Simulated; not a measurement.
**Ca$_{2}$NCl: what symmetry allows forces and stress to be**

```
CELL_PARAMETERS angstrom
1.82892 1.05593 6.57544
-1.82892 1.05593 6.57544
0.00000 -2.11185 6.57544
ATOMIC_POSITIONS crystal
Ca 0.77113 0.77113 0.77113
Ca 0.22887 0.22887 0.22887
N 0.50710 0.50710 0.48579
Cl 0.00000 0.00000 0.00000
```

The calculation used DFT PBEsol, scalar-relativistic, plane waves, PAW.

Plane waves to 420 eV, a k mesh through Γ of 9×9×9 on the computed 4-atom cell and Gaussian smearing (0.02 eV); no spin polarisation.

This distorted cell has space group Cm, with 2 operations.

Question: Without a calculation: in which directions can each atom feel a force?

Answer: A force must be left unchanged by every operation that keeps its atom in place, so it lies in the space that those operations leave fixed. Atoms that the group maps onto each other feel forces of one size.
| atom | site symmetry | operations at the site | equivalent to atom | allowed force (Cartesian) |
| --- | --- | --- | --- | --- |
| Ca1 | m | 2 | 1 | in the plane normal to (1.00, 0.00, 0.00) |
| Ca2 | m | 2 | 2 | in the plane normal to (1.00, 0.00, 0.00) |
| N3 | m | 2 | 3 | in the plane normal to (1.00, 0.00, 0.00) |
| Cl4 | m | 2 | 4 | in the plane normal to (1.00, 0.00, 0.00) |

That leaves 8 independent force components of 12, tied by 2 conditions that the forces sum to zero, so 6 remain. A relaxation in this cell that keeps the symmetry moves the atoms in these directions alone.

Question: And the stress tensor?

Answer: It must be invariant under the point group, which leaves 4 independent components: xz, xy vanish.

Question: Do the computed values obey this?

Answer: Yes. Forces (eV/Å):
```
Ca1  0.000  0.082  0.093
Ca2  0.000  0.069 -0.093
N3   0.000 -0.171  0.001
Cl4  0.000  0.020  0.000
```

Stress (GPa, compression positive, xx yy zz yz xz xy): -2.24 -2.22 -1.66 -0.03 0.00 0.00. The program imposes the same operations on density, forces and stress, so this confirms the analysis and is no independent test of the calculation.

The PBEsol single point behind this (4 atoms in its input) took 51 s on one thread (processor not recorded). The program was a development build.
